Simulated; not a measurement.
Structure: BaAlBO3F2 (P-62c) from a database structure, at its r2SCAN minimum. It is hexagonal, P-62c (No. 190); conventional cell a = 4.887 Å, c = 9.372 Å, 12.11 Å³ an atom. Around Ba lie 6 F at 2.87 Å and 6 O at 2.92 Å; around Al lie 3 O at 1.79 Å and 2 F at 1.84 Å; around B lie 3 O at 1.37 Å; around O lie 1 B at 1.37 Å and 1 Al at 1.79 Å and 2 Ba at 2.92 Å; around F lie 1 Al at 1.84 Å and 3 Ba at 2.87 Å.

```cif
data_structure
_symmetry_space_group_name_H-M 'P 1'
_symmetry_Int_Tables_number 1
_cell_length_a 4.8866
_cell_length_b 4.8866
_cell_length_c 9.3717
_cell_angle_alpha 90.000
_cell_angle_beta 90.000
_cell_angle_gamma 120.000
_cell_volume 193.81
loop_
_atom_site_label
_atom_site_type_symbol
_atom_site_fract_x
_atom_site_fract_y
_atom_site_fract_z
_atom_site_occupancy
Ba1 Ba 0.00000 0.00000 0.50000 1
Ba2 Ba 0.00000 0.00000 0.00000 1
Al1 Al 0.66667 0.33333 0.75000 1
Al2 Al 0.33333 0.66667 0.25000 1
B1 B 0.33333 0.66667 0.75000 1
B2 B 0.66667 0.33333 0.25000 1
O1 O 0.38286 0.05553 0.25000 1
O2 O 0.32732 0.94447 0.75000 1
O3 O 0.67268 0.61714 0.25000 1
O4 O 0.61714 0.67268 0.75000 1
O5 O 0.05553 0.38286 0.75000 1
O6 O 0.94447 0.32732 0.25000 1
F1 F 0.66667 0.33333 0.55383 1
F2 F 0.33333 0.66667 0.44617 1
F3 F 0.33333 0.66667 0.05383 1
F4 F 0.66667 0.33333 0.94617 1
```

The questions ask for values computed with a plane-wave code on this geometry. No magnetic order and no zero-point or thermal motion.

Given (6×6×4 mesh): The PBE gap is indirect, 6.43 eV (M–K (0.80 of the way from M) to Γ), below the direct gap of 6.56 eV at Γ.

Q: How does the gap change from PBE to PBE+SOC (6×6×4)?

A: The PBE+SOC gap is indirect, 6.42 eV (H to Γ), below the direct gap of 6.55 eV at Γ. The gap differs by -0.01 eV from PBE's.

Q: Estimate the gap with r2SCAN on 6×6×4.

A: r2SCAN gives an indirect gap of 7.20 eV, from H to Γ; the least direct gap is 7.35 eV at Γ. The gap differs by +0.77 eV from PBE's.

Q: Estimate the gap with HSE06 on 6×6×2.

A: The HSE06 gap is indirect, 8.30 eV (H to Γ), below the direct gap of 8.40 eV at Γ. The gap differs by +1.87 eV from PBE's.

Q: Estimate the gap with PBE0 on 6×6×2.

A: With PBE0 the valence top lies at H and the conduction bottom at Γ, 9.05 eV higher; the smallest vertical gap, at Γ, is 9.15 eV. The gap differs by +2.62 eV from PBE's.

Q: How strongly does the crystal screen a field with clamped ions (r2SCAN)?

A: The clamped-ion dielectric constant comes out as 2.71 along x and y, 2.59 along z. Born charges, averaged over directions: Ba +2.71, Al +2.85, B +2.12, O -1.74, F -1.23 e. The program notes that the ground state's band table doesn't vouch for all the bands that the response reads.

Only the levels marked +SOC include spin-orbit coupling.

The meshes of the hybrids are coarse, so their gaps aren't converged to the digits shown.

Timing: 8 timed runs behind this (inputs of 16 atoms) needed 6.8 s to 3.3 min of wall time each (median 28 s), on one NVIDIA H100 GPU, with 2 threads of AMD EPYC 7R13 (Zen 3). Among them: PBE band structure, 6.8 s; r2SCAN single point, 9.1 s; PBE relaxation, 27 s; r2SCAN relaxation, 30 s; HSE06 single point, 2.4 min; PBE0 single point, 3.3 min. Each time covers all that its run computed. The hosts were shared with other jobs. The program was a development build.
